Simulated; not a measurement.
Runs of the program on ZrSeS. The structure is trigonal, space group P3m1 (No. 156). Conventional cell: a = 3.750 Å, b = 3.750 Å, c = 6.235 Å, α = 90.00°, β = 90.00°, γ = 120.00°. Zr (site symmetry 3m) is surrounded by 3 S at 2.57 Å and 3 Se at 2.70 Å. Se (site symmetry 3m) has 3 Zr at 2.70 Å as nearest neighbours. S (site symmetry 3m) has 3 Zr at 2.57 Å as nearest neighbours. The cell comes from a database or a generator and needn't be the stable form of this composition.

```csv
task,level,spin,cutoff (eV),points for each segment of the path,gap on the mesh (eV),pressure (GPa),V0 of scaled cells (Å³/atom),B0 (GPa),largest force (eV/Å)
equation of state,r2SCAN,off,500,-,-,-,(c),(d),-
band structure,LDA,off,420,14,0.61,(b),-,-,0.33
equation of state,LDA,off,420,-,-,-,23.99,91,-
band structure,PBEsol,"SOC, no magnetisation",420,14,(a),-2.4,-,-,0.18
band structure,r2SCAN,off,500,14,1.02,0.0,-,-,0.02
```

Alike in all rows: potentials or basis built-in PAW; cell as given; k mesh 8 × 8 × 5; smearing fermi-dirac 0.05 eV.

Estimate the missing entries.

(a) 0.53; (b) -4.4; (c) 25.30; (d) 86.

Caveats: the PAW data sets come from PBE, with cores solved anew for the run's functional, which leaves a small shift of forces and pressure (some runs); the cell was scaled at fixed shape and fractional positions, which overstates the stiffness of a crystal with free parameters, most of all of layers and chains (some runs); the PAW data sets were made with another functional, which shifts forces and pressure a little (some runs); this functional lacks dispersion, which binds the layers, so the pressure and a relaxed spacing across them are unreliable (some runs).

A k mesh can miss the band edges, and rows without SOC leave out spin-orbit coupling on Se, Zr.

Wall times with 3 atoms in the input: LDA band structure, 15 s on one thread; r2SCAN band structure, 19 s on 2 threads; LDA equation of state, 28 s on 2 threads; PBEsol band structure with spin-orbit coupling, 54 s on 2 threads; r2SCAN equation of state, 57 s on 2 threads. They ran on Arm Neoverse V2 or Intel Xeon at 2.3 GHz. This isn't a like-for-like benchmark. The hosts were shared, so the times are rough. The program was a development build.
